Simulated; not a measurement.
# LiVS2: structure and electronic properties, part 4 of 4

Aim: for LiVS2, relax cell and atoms, compute bands, density of states and charges and compare with the cell as listed.

DFT PBE, scalar-relativistic, plane waves, PAW. The steps go on from the part before.

## (8) Changing settings: xc revpbe, ecutwfc left out

Contents of input.yaml:

```yaml
crystal:
  lattice:
    - [3.3803018739, 0.0, 0.0]
    - [-1.690150937, 2.9274272953, 0.0]
    - [0.0, 0.0, 6.1381]
  atoms:
    - { symbol: Li, position: [0.0, 0.0, 0.5] }
    - { symbol: V, position: [0.0, 0.0, 0.0], spin: 1.84 }
    - { symbol: S, position: [0.3333333333, 0.6666666667, 0.235] }
    - { symbol: S, position: [0.6666666667, 0.3333333333, 0.765] }
kpoints:
  mp_grid: { grid: [15, 15, 8] }
hamiltonian:
  xc: revpbe
scf:
  occupations: { method: gaussian, width: 0.1 }
output:
  forces: true
  eigenvalues: true
  stress: true
magnetization:
  spin_polarized: true
```

Command:

```
$ dft run input.yaml --threads 1 --pin off --max-ram 2560MiB --backend cpu --events-out ev --progress --plain --runs-dir out
```

Log:

```text
Warning: RAYON_NUM_THREADS=1 ignored (pool sized by the plan → 1); use --threads N
Engine: dft, aarch64-unknown-linux-gnu
Pseudopotentials: kind: paw
Pseudopotential: Li, paw, valence charge 3, recommended cutoff 420 eV (normal), Li.paw
Pseudopotential: V, paw, valence charge 13, recommended cutoff 420 eV (normal), V.paw
Pseudopotential: S, paw, valence charge 6, recommended cutoff 420 eV (normal), S.paw
Functional definition: revPBE
  parameter kappa = 1.245
  parameter beta = 0.06672455060314922
  exchange = pbe_x(kappa = kappa, mu = beta*pi^2/3)
  correlation = pbe_c(beta = beta)
Crystal: 4 atoms, lattice volume = 60.740 Å³
Basis set: ecut = 420 eV, 1185 PW (Γ), exchange–correlation on 48×48×90 points (8 copies of the dense FFT grid, shifted against one another)
Bands: 19, of which v1, the nominal top of the filled ones, is band 14 counted from 1 (13 counted from 0)
Symmetry: 12 space group operations
Space group: P-3m1 (ITA 164), of the structure as read, at distance tolerance 3.9e-5 Å
Magnetic group: BNS 164.85 (UNI 1315), of the structure as read, at distance tolerance 3.9e-5 Å
k-points: 192 of 1800
Non-local potential: Li, projectors of the file, l = 0: 3, l = 1: 2, l = 2: 1
Non-local potential: V, projectors of the file, l = 0: 3, l = 1: 2, l = 2: 3, l = 3: 1
Non-local potential: S, projectors of the file, l = 0: 2, l = 1: 2, l = 2: 2
PAW form: soft (Blöchl's): semilocal exchange-correlation on the pseudo side does not see the compensation charge
PAW frozen core: V, regenerated for the run's functional, and the local potential with it (the file was generated under x = pbe(κ = 0.804, μ = 0.2195149727645171), c = pbe(β = 0.06672455060314922))
PAW frozen core: S, regenerated for the run's functional, and the local potential with it (the file was generated under x = pbe(κ = 0.804, μ = 0.2195149727645171), c = pbe(β = 0.06672455060314922))
PAW one-centre angular grid: Li, 110 points (default); XC on 64 Gauss nodes
PAW one-centre angular grid: V, 590 points (default); XC on 64 Gauss nodes
PAW one-centre angular grid: S, 110 points (default); XC on 64 Gauss nodes
Initial density: superposition of atomic densities (chi_scale 0.1, normalization cell, long waves kept (reshape's long-wave potential 0.01 eV rms))
Starting moments: Σ|m| = 1.84 μB on 1 of 4 sites
Initial wavefunctions: pseudopotential atomic-orbital guess
Functional: x = revpbe(κ = 1.245, μ = 0.2195149727645171), c = pbe(β = 0.06672455060314922)
iter 1 solved again at ethr=1.65e-3 eV; its pass at ethr=3.10e-3 eV (dr2=4.62e-1 eV) is discarded
SCF iter   1: F=—  HF=-4933.939647 eV  |F-HF|=—  |Δ(HF+E_count)|=         —  Δρ=2.25e-2 (↑1.86e-2 ↓2.25e-2)  dr2=4.66e-1  dr2_m=9.10e-2  M=1.485 μB ∫|m|=1.574 μB  β_m=0.30  ethr=1.65e-3  ⟨swp⟩=1.0  Hψ=41869  notcnv=0
Mixer restart at iter 1: flushing history
preconditioner: auto → Kerker (q_TF=auto, 2.398 Å⁻¹)  [metal: Δε(μ)=0.002 eV  Ē_g=7.966 eV  σ=0.100 eV  W_gap=0.01  n_scr=22 (ndim 8)  ℏωp=20.2 eV  f_vac=0.000  D(μ)=4.36/eV (n_scr^D=36)]
spin=Collinear: Kerker preconditioning applied to the charge; magnetization (m = ρ↑ − ρ↓) channel mixes plain (no charge-response kernel on spin).
SCF iter   2: F=—  HF=-4934.018686 eV  |F-HF|=—  |Δ(HF+E_count)|=   7.90e-2  Δρ=1.49e-2 (↑1.45e-2 ↓1.49e-2)  dr2=3.40e-1  dr2_m=3.24e-2  M=1.600 μB ∫|m|=1.689 μB  β_m=0.65  ethr=1.65e-3  ⟨swp⟩=2.0  Hψ=8748  notcnv=0
SCF iter   3: F=—  HF=-4934.192015 eV  |F-HF|=—  |Δ(HF+E_count)|=   1.73e-1  Δρ=5.02e-3 (↑5.02e-3 ↓4.01e-3)  dr2=6.21e-2  dr2_m=4.57e-3  M=1.827 μB ∫|m|=1.927 μB  β_m=0.82  ethr=1.21e-3  ⟨swp⟩=2.7  Hψ=14088  notcnv=0  defer=8
SCF iter   4: F=—  HF=-4934.190577 eV  |F-HF|=—  |Δ(HF+E_count)|=   1.44e-3  Δρ=3.04e-3 (↑3.04e-3 ↓2.02e-3)  dr2=9.11e-3  dr2_m=2.80e-3  M=1.906 μB ∫|m|=2.019 μB  β_m=0.84  ethr=2.22e-4  ⟨swp⟩=2.6  Hψ=14749  notcnv=0  defer=60
SCF iter   5: F=—  HF=-4934.191795 eV  |F-HF|=—  |Δ(HF+E_count)|=   1.22e-3  Δρ=1.18e-3 (↑1.18e-3 ↓8.54e-4)  dr2=3.07e-3  dr2_m=2.93e-5  M=1.908 μB ∫|m|=2.023 μB  β_m=0.92  ethr=3.25e-5  ⟨swp⟩=2.2  Hψ=10717  notcnv=0  defer=60
SCF iter   6: F=—  HF=-4934.192365 eV  |F-HF|=—  |Δ(HF+E_count)|=   5.70e-4  Δρ=1.08e-3 (↑1.08e-3 ↓2.97e-4)  dr2=1.26e-3  dr2_m=1.07e-4  M=1.917 μB ∫|m|=2.036 μB  β_m=0.87  ethr=1.10e-5  ⟨swp⟩=2.0  Hψ=13545  notcnv=0  defer=60
SCF iter   7: F=—  HF=-4934.192560 eV  |F-HF|=—  |Δ(HF+E_count)|=   1.95e-4  Δρ=6.67e-4 (↑6.67e-4 ↓1.83e-4)  dr2=6.06e-4  dr2_m=3.83e-5  M=1.916 μB ∫|m|=2.036 μB  β_m=0.93  ethr=4.50e-6  ⟨swp⟩=1.5  Hψ=7617  notcnv=0  defer=60
SCF iter   8: F=—  HF=-4934.192550 eV  |F-HF|=—  |Δ(HF+E_count)|=   9.49e-6  Δρ=8.70e-5 (↑8.70e-5 ↓8.60e-5)  dr2=2.87e-5  dr2_m=2.55e-7  M=1.914 μB ∫|m|=2.033 μB  β_m=0.97  ethr=2.16e-6  ⟨swp⟩=2.0  Hψ=9654  notcnv=0  defer=60
SCF iter   9: F=—  HF=-4934.192552 eV  |F-HF|=—  |Δ(HF+E_count)|=   1.76e-6  Δρ=2.26e-5 (↑1.67e-5 ↓2.26e-5)  dr2=1.44e-6  dr2_m=7.53e-8  M=1.913 μB ∫|m|=2.032 μB  β_m=0.91  ethr=1.03e-7  ⟨swp⟩=2.2  Hψ=11323  notcnv=0  defer=60
SCF iter  10: F=—  HF=-4934.192552 eV  |F-HF|=—  |Δ(HF+E_count)|=   1.38e-7  Δρ=8.96e-6 (↑8.96e-6 ↓4.16e-6)  dr2=9.95e-8  dr2_m=1.09e-8  M=1.913 μB ∫|m|=2.031 μB  β_m=0.96  ethr=5.13e-9  ⟨swp⟩=2.0  Hψ=9822  notcnv=0  defer=60
SCF iter  11: F=—  HF=-4934.192552 eV  |F-HF|=—  |Δ(HF+E_count)|=   2.57e-8  Δρ=3.34e-6 (↑3.34e-6 ↓8.95e-7)  dr2=5.67e-9  dr2_m=1.46e-9  M=1.913 μB ∫|m|=2.031 μB  β_m=0.98  ethr=3.55e-10  ⟨swp⟩=2.0  Hψ=10746  notcnv=0  defer=60
SCF iter  12: F=-4934.192552 eV  HF=-4934.192552 eV  |F-HF|=5.54e-9  |Δ(HF+E_count)|=   4.96e-9  Δρ=2.27e-6 (↑2.27e-6 ↓6.23e-7)  dr2=6.48e-9  dr2_m=4.73e-10  M=1.913 μB ∫|m|=2.031 μB  ethr=2.03e-11  ⟨swp⟩=1.9  Hψ=22693  notcnv=0
SCF 1 converged in 12 iterations: F = -4934.192552 eV  dr2 = 6.48e-9
SCF converged after 12 iterations
Magnetization: 1.9132 μB (14.9566 up, 13.0434 down)
Absolute magnetization: 2.0316 μB (∫|ρ↑−ρ↓|, with the PAW one-centre terms)
Spin contamination: 0.0279 ħ² per cell (⟨S²⟩ above its minimum at these occupations)
Per-site moments (μB) at R_I (Å): [(0.007011823966539921, 1.0479959900289186), (1.571307092327563, 1.0010658313765421), (-0.00808163296404088, 1.0010658313765421), (-0.0080816329640408, 1.0010658313765424)]
Free energy (F): -4934.192552 eV
Harris-Foulkes:  -4934.192552 eV  (|F-HF|=5.54e-9)
Internal energy: -4934.172419 eV  (E = F + TS)
E sigma→0 (E₀):  -4934.182485 eV
Entropy (-TS):   -0.020133 eV (-5.033 meV/atom)
Fermi energy:    9.157588 eV
--- Per-component energies (eV) ---
  E_band       = -296.002414
  E_kinetic    = 574.180245
  E_local      = -1962.368864  (includes V_loc(G=0)·N_el)
  E_nonlocal   = -22.222061
  E_hartree    = 845.526412
  E_xc         = -337.469566
  E_vxc        = -356.074461  (∫ρ·V_xc dr)
  E_paw        = -2343.448888  (= ΣΔE_a)
  E_vpaw       = -220.574539  (= ΣTr[D̂ρ^β])
  E_aug_tail   = 0.000292  (compensation charges beyond the density's cutoff)
  E_ewald      = -1688.277627
  E_core_change = -0.092362  (= ΣΔE_core)
  E_smearing   = -0.020133  (= −TS)
  E_closure    = 0.000000  (closes the sum)
  Σ components = -4934.192552   (vs F -4934.192552, Δ=0.00e0)
--- Forces (eV/Å), atoms counted from 1 ---
  atom   1  Li     0.00000000     0.00000000     0.00000000
  atom   2  V      0.00000000     0.00000000     0.00000000
  atom   3  S     -0.00000000    -0.00000000    -0.14221243
  atom   4  S      0.00000000     0.00000000     0.14221243
  max |Σ_I F_I| component: 4.63e-18 eV/Å
--- Stress (GPa, compression-positive) ---
        5.866357       0.000000       0.000000
        0.000000       5.866357      -0.000000
        0.000000      -0.000000       1.506849
  P = ⅓ Tr σ = 4.4132 GPa (44.132 kbar)
--- Band table (eV; the first three rows and the last of 384) ---
  k-point 0 ↑: bands = ["-56.3347", "-37.1097", "-30.1635", "-30.0941", "-30.0941", "-5.4231", "-4.1145", "2.6974", "5.8002", "5.8002", "7.3560", "8.1850", "8.1850", "8.2825", "8.3883", "8.3883", "11.3572", "11.3572", "14.0797"]
  k-point 1 ↑: bands = ["-56.3348", "-37.1097", "-30.1635", "-30.0941", "-30.0941", "-5.3994", "-4.1566", "2.8091", "5.8026", "5.8026", "7.0229", "8.1821", "8.1821", "8.3786", "8.3786", "8.4614", "11.3784", "11.3784", "14.0401"]
  k-point 2 ↑: bands = ["-56.3348", "-37.1098", "-30.1635", "-30.0941", "-30.0941", "-5.3355", "-4.2639", "3.1162", "5.8084", "5.8084", "6.3874", "8.1759", "8.1759", "8.3547", "8.3547", "8.6890", "11.4299", "11.4299", "14.1602"]
  k-point 191 ↓: bands = ["-54.6171", "-37.1026", "-28.5799", "-28.3772", "-28.3772", "-3.4793", "-3.4793", "4.0042", "4.0042", "4.1411", "5.1183", "5.9360", "5.9360", "10.5297", "10.6865", "10.6865", "11.9919", "11.9919", "14.7094"]
```

It took 30 s on 1 thread of Arm Neoverse V2, shared host; peak memory 0.6 GiB.

```
    run     ending   energy change  pressure (GPa)  gap (eV)  abs. moment (μB)  force (eV/Å)  cycles  time
 step 7  converged               -             1.7      0.00              1.90          0.21      11  33 s
variant  converged  not comparable             4.4      0.00              2.03          0.14      12  30 s
```

A change of functional puts the total energy on another scale; the pressure goes from 1.7 to 4.4 GPa, the absolute moment goes from 1.90 to 2.03 μB and the largest force goes from 0.21 to 0.14 eV/Å. At this fixed cell a higher pressure means that this functional prefers a larger volume than the reference.

## (9) Atoms relaxed in the listed cell

Contents of input.yaml:

```yaml
crystal:
  lattice:
    - [3.3803018739, 0.0, 0.0]
    - [-1.690150937, 2.9274272953, 0.0]
    - [0.0, 0.0, 6.1381]
  atoms:
    - { symbol: Li, position: [0.0, 0.0, 0.5] }
    - { symbol: V, position: [0.0, 0.0, 0.0], spin: 1.84 }
    - { symbol: S, position: [0.3333333333, 0.6666666667, 0.235] }
    - { symbol: S, position: [0.6666666667, 0.3333333333, 0.765] }
basis:
  ecutwfc: 420
kpoints:
  mp_grid: { grid: [15, 15, 8] }
hamiltonian:
  xc: pbe
scf:
  occupations: { method: gaussian, width: 0.1 }
output:
  forces: true
  stress: true
  eigenvalues: true
  populations: true
magnetization:
  spin_polarized: true
relax:
  adjacent_minimum: "off"
  f_tol: 0.01
  max_steps: 40
```

Command:

```
$ dft run input.yaml --threads 1 --pin off --max-ram 2560MiB --backend cpu --events-out ev --progress --plain --runs-dir out
```

Log, shortened:

```text
Warning: output.stress: scf.convergence.dr2_threshold = 1e-7 eV (the SCF's general default) is looser than the 4e-10 eV advised for a printed stress (1e-10 eV for each atom of the cell: 4). What an SCF threshold leaves in a stress goes as its square root, and in the free energy as the [...]
Warning: RAYON_NUM_THREADS=1 ignored (pool sized by the plan → 1); use --threads N
[...]
[... 3 set-up lines as earlier in the session ...]
[...]
  F+E_penalty+E_count = -4925.59222742 eV   max|allowed force component| = 8.325e-3 eV/Å
  atoms:
    - { symbol: Li, position: [4.987956899955057e-35, 7.127159433746787e-35, 0.5] }
    - { symbol: V, position: [-2.2467417330834213e-35, -1.644729100084608e-35, 0.0] }
    - { symbol: S, position: [0.33333333333333326, 0.6666666666666667, 0.2322415345892023] }
    - { symbol: S, position: [0.6666666666666669, 0.33333333333333337, 0.7677584654107977] }
--- Löwdin populations: 4 sites ---
  site symbol       q [e]    m [muB]
     0     Li      2.3598     0.0074
     1      V     12.2585     1.7907
     2      S      6.5803    -0.0204
     3      S      6.5803    -0.0204
  spilling = 0.007898 (of n_electrons = 28.000000)
```

Wall time 65 s (1 thread of Arm Neoverse V2, shared host); peak memory 0.62 GiB.

Relaxation path:

```
step  energy from step 1 (eV/cell)  largest force component (eV/Å)
   1                        0.0000                          0.2148
   2                       -0.0038                          0.0083
   3                       -0.0038                          0.0083
```

Step 1 is the start.

By site:

```
atom  moment in the atom's sphere (μB)  Löwdin electrons
 Li1                              0.01              2.36
  V2                              1.46             12.26
  S3                              0.00              6.58
  S4                              0.00              6.58
```

The Löwdin counts miss 0.22 of the 28 electrons, which the atomic orbitals do not span, so they are no charges.

## (10) Variant: preconditioner none

Contents of input.yaml:

```yaml
crystal:
  lattice:
    - [3.3803018739, 0.0, 0.0]
    - [-1.690150937, 2.9274272953, 0.0]
    - [0.0, 0.0, 6.1381]
  atoms:
    - { symbol: Li, position: [0.0, 0.0, 0.5] }
    - { symbol: V, position: [0.0, 0.0, 0.0], spin: 1.84 }
    - { symbol: S, position: [0.3333333333, 0.6666666667, 0.2322415346] }
    - { symbol: S, position: [0.6666666667, 0.3333333333, 0.7677584654] }
basis:
  ecutwfc: 420
kpoints:
  mp_grid: { grid: [15, 15, 8] }
hamiltonian:
  xc: pbe
scf:
  occupations: { method: gaussian, width: 0.1 }
  mixing: { preconditioner: none }
output:
  forces: true
  eigenvalues: true
  stress: true
magnetization:
  spin_polarized: true
```

Command:

```
$ dft run input.yaml --threads 1 --pin off --max-ram 2560MiB --backend cpu --events-out ev --progress --plain --runs-dir out
```

Log:

```text
Warning: RAYON_NUM_THREADS=1 ignored (pool sized by the plan → 1); use --threads N
[... 10 set-up lines as earlier in the session ...]
Crystal: 4 atoms, lattice volume = 60.740 Å³
Basis set: ecut = 420 eV, 1185 PW (Γ), exchange–correlation on 48×48×90 points (8 copies of the dense FFT grid, shifted against one another)
Bands: 19, of which v1, the nominal top of the filled ones, is band 14 counted from 1 (13 counted from 0)
[... 2 set-up lines as earlier in the session ...]
Magnetic group: BNS 164.85 (UNI 1315), of the structure as read, at distance tolerance 3.9e-5 Å
k-points: 192 of 1800
[... 8 set-up lines as earlier in the session ...]
Starting moments: Σ|m| = 1.84 μB on 1 of 4 sites
[... 2 set-up lines as earlier in the session ...]
iter 1 solved again at ethr=1.60e-3 eV; its pass at ethr=3.10e-3 eV (dr2=4.49e-1 eV) is discarded
SCF iter   1: F=—  HF=-4925.375150 eV  |F-HF|=—  |Δ(HF+E_count)|=         —  Δρ=2.60e-2 (↑1.95e-2 ↓2.60e-2)  dr2=4.54e-1  dr2_m=1.57e-1  M=1.336 μB ∫|m|=1.414 μB  β_m=0.30  ethr=1.60e-3  ⟨swp⟩=1.0  Hψ=42010  notcnv=0
Mixer restart at iter 1: flushing history
SCF iter   2: F=—  HF=-4925.489202 eV  |F-HF|=—  |Δ(HF+E_count)|=   1.14e-1  Δρ=1.71e-2 (↑1.62e-2 ↓1.71e-2)  dr2=1.51e-1  dr2_m=1.03e-1  M=1.308 μB ∫|m|=1.376 μB  β_m=0.55  ethr=1.60e-3  ⟨swp⟩=2.0  Hψ=9612  notcnv=0
SCF iter   3: F=—  HF=-4925.583575 eV  |F-HF|=—  |Δ(HF+E_count)|=   9.44e-2  Δρ=2.69e-2 (↑2.69e-2 ↓6.98e-3)  dr2=6.41e-1  dr2_m=1.37e-1  M=1.764 μB ∫|m|=1.855 μB  β_m=0.38  ethr=5.39e-4  ⟨swp⟩=2.9  Hψ=14949  notcnv=0  defer=68  recentre
SCF iter   4: F=—  HF=-4925.573259 eV  |F-HF|=—  |Δ(HF+E_count)|=   1.03e-2  Δρ=5.95e-3 (↑5.95e-3 ↓4.25e-3)  dr2=6.41e-3  dr2_m=1.33e-2  M=1.569 μB ∫|m|=1.637 μB  β_m=0.69  ethr=5.39e-4  ⟨swp⟩=2.9  Hψ=13352  notcnv=0  defer=119
SCF iter   5: F=—  HF=-4925.591730 eV  |F-HF|=—  |Δ(HF+E_count)|=   1.85e-2  Δρ=9.15e-3 (↑9.15e-3 ↓3.55e-3)  dr2=4.65e-2  dr2_m=2.10e-2  M=1.729 μB ∫|m|=1.809 μB  β_m=0.69  ethr=2.29e-5  ⟨swp⟩=2.3  Hψ=15142  notcnv=0  defer=119
SCF iter   6: F=—  HF=-4925.592477 eV  |F-HF|=—  |Δ(HF+E_count)|=   7.47e-4  Δρ=1.17e-3 (↑1.17e-3 ↓9.22e-4)  dr2=1.22e-3  dr2_m=5.32e-4  M=1.784 μB ∫|m|=1.872 μB  β_m=0.65  ethr=2.29e-5  ⟨swp⟩=2.0  Hψ=14256  notcnv=0  defer=151
SCF iter   7: F=—  HF=-4925.592256 eV  |F-HF|=—  |Δ(HF+E_count)|=   2.21e-4  Δρ=6.65e-4 (↑6.65e-4 ↓4.13e-4)  dr2=1.19e-4  dr2_m=1.50e-4  M=1.786 μB ∫|m|=1.877 μB  β_m=0.62  ethr=4.37e-6  ⟨swp⟩=2.0  Hψ=10295  notcnv=0  defer=151
SCF iter   8: F=—  HF=-4925.592225 eV  |F-HF|=—  |Δ(HF+E_count)|=   3.19e-5  Δρ=9.37e-5 (↑8.25e-5 ↓9.37e-5)  dr2=5.66e-6  dr2_m=2.66e-6  M=1.791 μB ∫|m|=1.884 μB  β_m=0.72  ethr=4.25e-7  ⟨swp⟩=2.1  Hψ=12395  notcnv=0  defer=151
SCF iter   9: F=—  HF=-4925.592227 eV  |F-HF|=—  |Δ(HF+E_count)|=   2.62e-6  Δρ=3.70e-5 (↑3.70e-5 ↓2.29e-5)  dr2=4.13e-7  dr2_m=4.48e-7  M=1.792 μB ∫|m|=1.886 μB  β_m=0.84  ethr=2.02e-8  ⟨swp⟩=2.4  Hψ=11727  notcnv=0  defer=151
SCF iter  10: F=—  HF=-4925.592227 eV  |F-HF|=—  |Δ(HF+E_count)|=   2.67e-7  Δρ=1.49e-5 (↑1.49e-5 ↓7.55e-6)  dr2=5.44e-8  dr2_m=6.81e-8  M=1.792 μB ∫|m|=1.886 μB  β_m=0.92  ethr=1.47e-9  ⟨swp⟩=2.3  Hψ=11384  notcnv=0  defer=151
SCF iter  11: F=—  HF=-4925.592227 eV  |F-HF|=—  |Δ(HF+E_count)|=   3.28e-8  Δρ=6.44e-6 (↑6.44e-6 ↓2.21e-6)  dr2=2.25e-8  dr2_m=9.30e-9  M=1.793 μB ∫|m|=1.886 μB  β_m=0.96  ethr=1.94e-10  ⟨swp⟩=2.2  Hψ=11655  notcnv=0  defer=151
SCF iter  12: F=-4925.592227 eV  HF=-4925.592227 eV  |F-HF|=5.28e-11  |Δ(HF+E_count)|=   3.41e-9  Δρ=8.53e-7 (↑8.53e-7 ↓3.05e-7)  dr2=2.07e-10  dr2_m=1.25e-10  M=1.793 μB ∫|m|=1.886 μB  ethr=8.03e-11  ⟨swp⟩=3.7  Hψ=24388  notcnv=0
SCF 1 converged in 12 iterations: F = -4925.592227 eV  dr2 = 2.07e-10
SCF converged after 12 iterations
Magnetization: 1.7925 μB (14.8963 up, 13.1037 down)
Absolute magnetization: 1.8862 μB (∫|ρ↑−ρ↓|, with the PAW one-centre terms)
Spin contamination: 0.0241 ħ² per cell (⟨S²⟩ above its minimum at these occupations)
Per-site moments (μB) at R_I (Å): [(0.006875655844611395, 1.0524813337305796), (1.4613072584705444, 0.9969303110287214), (-0.0013552347809459842, 0.9969303110287216), (-0.0013552347809459647, 0.9969303110287214)]
Free energy (F): -4925.592227 eV
Harris-Foulkes:  -4925.592227 eV  (|F-HF|=5.28e-11)
Internal energy: -4925.570869 eV  (E = F + TS)
E sigma→0 (E₀):  -4925.581548 eV
Entropy (-TS):   -0.021359 eV (-5.340 meV/atom)
Fermi energy:    9.115445 eV
--- Per-component energies (eV) ---
  E_band       = -297.693234
  E_kinetic    = 574.380627
  E_local      = -1980.477634  (includes V_loc(G=0)·N_el)
  E_nonlocal   = -20.974442
  E_hartree    = 853.413301
  E_xc         = -337.036627
  E_vxc        = -356.269339  (∫ρ·V_xc dr)
  E_paw        = -2335.177030  (= ΣΔE_a)
  E_vpaw       = -221.179388  (= ΣTr[D̂ρ^β])
  E_aug_tail   = 0.000286  (compensation charges beyond the density's cutoff)
  E_ewald      = -1679.699349
  E_smearing   = -0.021359  (= −TS)
  E_closure    = -0.000000  (closes the sum)
  Σ components = -4925.592227   (vs F -4925.592227, Δ=0.00e0)
--- Forces (eV/Å), atoms counted from 1 ---
  atom   1  Li     0.00000000     0.00000000     0.00000000
  atom   2  V      0.00000000     0.00000000     0.00000000
  atom   3  S     -0.00000000     0.00000000    -0.00830417
  atom   4  S     -0.00000000     0.00000000     0.00830417
  max |Σ_I F_I| component: 1.62e-17 eV/Å
--- Stress (GPa, compression-positive) ---
        3.377373       0.000000       0.000000
        0.000000       3.377373      -0.000000
        0.000000       0.000000       0.130669
  P = ⅓ Tr σ = 2.2951 GPa (22.951 kbar)
--- Band table (eV; the first three rows and the last of 384) ---
  k-point 0 ↑: bands = ["-56.2671", "-37.0506", "-30.1284", "-30.0828", "-30.0828", "-5.5245", "-4.1870", "2.6173", "5.6622", "5.6622", "7.2791", "8.1543", "8.1543", "8.2859", "8.3044", "8.3044", "11.3507", "11.3507", "13.9745"]
  k-point 1 ↑: bands = ["-56.2671", "-37.0506", "-30.1284", "-30.0828", "-30.0828", "-5.5020", "-4.2277", "2.7276", "5.6644", "5.6644", "6.9522", "8.1511", "8.1511", "8.2959", "8.2959", "8.4618", "11.3708", "11.3708", "13.9147"]
  k-point 2 ↑: bands = ["-56.2671", "-37.0506", "-30.1284", "-30.0828", "-30.0828", "-5.4417", "-4.3307", "3.0305", "5.6697", "5.6697", "6.3209", "8.1445", "8.1445", "8.2746", "8.2746", "8.6932", "11.4200", "11.4200", "14.0307"]
  k-point 191 ↓: bands = ["-54.6645", "-37.0427", "-28.6635", "-28.4965", "-28.4965", "-3.5626", "-3.5626", "3.8847", "3.8847", "4.0199", "5.0555", "5.8524", "5.8524", "10.3030", "10.4959", "10.4959", "11.8768", "11.8768", "14.5184"]
```

Wall time 31 s (1 thread of Arm Neoverse V2, shared host); peak memory 0.6 GiB.

```
    run     ending  energy change  pressure (GPa)  gap (eV)  abs. moment (μB)  force (eV/Å)  cycles  time
 step 9  converged              0             2.3      0.00              1.89          0.01       -  65 s
variant  converged   0.0 meV/atom             2.3      0.00              1.89          0.01      12  31 s
```

With the changed mixing the energy agrees within 0.5 meV/atom.

## (11) Results

What follows sums up all 4 parts. Changes of volume or cell count from the first structure of part 1.

| quantity | value |
| --- | --- |
| relaxed cell | a = 3.479 Å, b = 3.479 Å, c = 6.048 Å, α = 90.00°, β = 90.00°, γ = 120.00° |
| space group (0.01 Å) | P-3m1 (No. 164) |
| volume | 15.85 Å³/atom |
| formation energy (elements from runs with the same settings, not shown) | -1.10 eV/atom |
| total moment | 2.00 μB/cell |
| gap | none (metal) |
| states at the Fermi level | 3.26 per eV per cell |
| Bader charges | Li +0.88, V +1.44, S -1.16 e |
| listed cell | 11.6 meV/atom above the relaxed cell, 1.7 GPa, gap none (metal) |
| listed cell, atoms relaxed | 10.7 meV/atom above the relaxed cell, 2.3 GPa, gap none (metal) |
| step 5, run with method left out, width left out (against step 4) | refused |
| step 8, run with xc revpbe, ecutwfc left out (against step 7) | converged; the pressure goes from 1.7 to 4.4 GPa; the absolute moment goes from 1.90 to 2.03 μB |
| step 10, run with preconditioner none (against step 9) | 0.0 meV/atom |

**Reading.** The cell grew by 4.4 % in volume on relaxing. The shape changed too: the edges of the input's cell moved by +2.9, +2.9, -1.5 %. There is no gap at this level. Of the projected weight within 0.25 eV of the Fermi level, the largest part is V 3d (83 %). Bader charges reach 1.4 e, so charge transfer in this metal is strong. Held at the listed cell, the crystal is under 2.3 GPa and lies 10.7 meV/atom higher.
